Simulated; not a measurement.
SiO2 (I-42d), comparing deformations

Computed with DFT LDA, scalar-relativistic, plane waves, PAW. The runs took a 420 eV cutoff, a Γ-centred 8×8×8 mesh and Gaussian smearing (0.05 eV). No spin polarisation. Energies are free energies at this smearing, counted from the undisturbed cell; pressure is positive in compression.

The starting cell (relaxed at this level; this form isn't the usual structure):

```xyz
6
Lattice="-2.4625 2.4625 3.6437 2.4625 -2.4625 3.6437 2.4625 2.4625 -3.6437" Properties=species:S:1:pos:R:3 pbc="T T T"
Si    0.0000    0.0000    0.0000
Si    0.0000    2.4625    1.8218
O     1.2312    2.9514    2.7328
O     0.4889    1.2312    0.9109
O    -1.2312    1.9736    2.7328
O    -0.4889    3.6937    0.9109
```

The cell is strained by ε times a Voigt pattern (xx, yy, zz, yz, xz, xy; engineering shear) with fractional coordinates fixed. τ = (1/V0) dE/dε comes from the stress tensor. Of each scan, only the three points used here are listed.

| pattern | ε | τ (GPa) |
| --- | --- | --- |
| (0, 0, 0, 0, 0, 1) | -0.0075 | -0.67 |
| (0, 0, 0, 0, 0, 1) | 0.0000 | 0.00 |
| (0, 0, 0, 0, 0, 1) | 0.0075 | 0.67 |
| (1, 0, 0, 0, 0, 0) | -0.0050 | -1.50 |
| (1, 0, 0, 0, 0, 0) | 0.0000 | -0.01 |
| (1, 0, 0, 0, 0, 0) | 0.0050 | 1.44 |

**Question.** Which constants do the scans give, and which deformation costs least for the same size of strain tensor?

**Answer.** The slope dτ/dε at zero (parabola through three points) is pᵀCp: (0, 0, 0, 0, 0, 1) gives C66 = 90 GPa; (1, 0, 0, 0, 0, 0) gives C11 = 295 GPa. The size of the strain tensor, ε:ε, is ε² times 0.5, 1.0. Per unit of it the stiffnesses are 179, 295 GPa, so (0, 0, 0, 0, 0, 1) is the softest of these: at ε:ε = (1 %)² the quadratic term costs 0.82 meV/atom against 1.35 for the stiffest. These are clamped-ion values.

Forces appear on the atoms along this scan, and letting them relax would lower the energy and soften the response.

Run times: 18 of the runs behind this (LDA single point; inputs of 6 atoms) took 7.4 to 11 s of wall time each (median 7.6 s), on 1 to 2 threads of Intel Xeon 6975P-C (Granite Rapids) or Intel Xeon at 2.5 GHz (Skylake/Cascade Lake). Launch command of the longest: `dft run input.yaml --threads 1 --pin off --max-ram 2560MiB --backend cpu --events-out ev --progress --plain --runs-dir out`. The hosts were shared, and the program was a development build.
